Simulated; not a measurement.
# GdPd3: band structure with PBE

Crystal: GdPd3.

```
Gd Pd
1.0
     4.08000    0.00000    0.00000
     0.00000    4.08000    0.00000
     0.00000    0.00000    4.08000
Gd Pd
1 3
Direct
  0.00000 0.00000 0.00000
  0.50000 0.50000 0.00000
  0.50000 0.00000 0.50000
  0.00000 0.50000 0.50000
```

* Program: an electronic-structure code
* Task: band structure
* Functional: PBE
* Potentials or basis: built-in PAW
* Cutoff: 420 eV (not typed: the program's choice for these potentials)
* k mesh: 5 × 5 × 5
* Occupations: fermi-dirac, width 0.05 eV
* Spin: collinear spin, ferromagnetic start
* Starting moments: [7.0, 0.0, 0.0, 0.0] μB
* Path: [["G", "X", "M", "G", "R", "X"], ["M", "R"]]
* Points for each segment of the path: 14

| Item | Value |
| --- | --- |
| Pressure | 6.7 GPa |
| Band gap on the k mesh | none (metal or under the smearing width) |
| Net moment | 7.11 μB per cell |
| Absolute moment | 7.12 μB per cell |
| Site moments | Gd +6.94; Pd +0.01 μB |

Levels at the corners of the path, in eV from the Fermi level:
Spin up:
```
point  band 36  band 37  band 38  band 39  band 40  band 41  band 42  band 43
    Γ    -0.45     0.01     0.01     0.01     3.70     3.70     3.98     3.98
    X    -1.46    -1.44    -1.38    -0.78     0.01     2.22     2.22     2.88
    M    -1.66    -1.66    -1.34    -1.27    -0.86     2.25     2.25     3.06
    Γ    -0.45     0.01     0.01     0.01     3.70     3.70     3.98     3.98
    R    -0.32    -0.32    -0.32     0.98     2.33     2.33     2.33     2.74
    X    -1.46    -1.44    -1.38    -0.78     0.01     2.22     2.22     2.88
    M    -1.66    -1.66    -1.34    -1.27    -0.86     2.25     2.25     3.06
    R    -0.32    -0.32    -0.32     0.98     2.33     2.33     2.33     2.74
```
Spin down:
| point | band 28 | band 29 | band 30 | band 31 | band 32 | band 33 | band 34 | band 35 | band 36 | band 37 |
| --- | --- | --- | --- | --- | --- | --- | --- | --- | --- | --- |
| Γ | -0.94 | -0.45 | 0.01 | 0.01 | 0.01 | 1.60 | 1.60 | 1.60 | 1.63 | 1.63 |
| X | -1.64 | -1.64 | -1.45 | -1.34 | -0.85 | 0.01 | 1.77 | 1.77 | 1.80 | 1.82 |
| M | -2.00 | -1.75 | -1.75 | -1.71 | -1.26 | -0.46 | 1.68 | 1.68 | 1.80 | 1.80 |
| Γ | -0.94 | -0.45 | 0.01 | 0.01 | 0.01 | 1.60 | 1.60 | 1.60 | 1.63 | 1.63 |
| R | -1.90 | -0.32 | -0.32 | -0.32 | 0.52 | 1.57 | 1.57 | 1.57 | 1.72 | 1.72 |
| X | -1.64 | -1.64 | -1.45 | -1.34 | -0.85 | 0.01 | 1.77 | 1.77 | 1.80 | 1.82 |
| M | -2.00 | -1.75 | -1.75 | -1.71 | -1.26 | -0.46 | 1.68 | 1.68 | 1.80 | 1.80 |
| R | -1.90 | -0.32 | -0.32 | -0.32 | 0.52 | 1.57 | 1.57 | 1.57 | 1.72 | 1.72 |

It took 14 s on 2 threads of Arm Neoverse V1, on a shared host, peak memory 0.49 GiB.

Caveat: spin-orbit coupling is left out, which moves the levels of the heavy elements; without U or exact exchange the f levels are misplaced, which can close gaps and shift moments and volumes. The state reached can hang on the start; a lower one may exist.
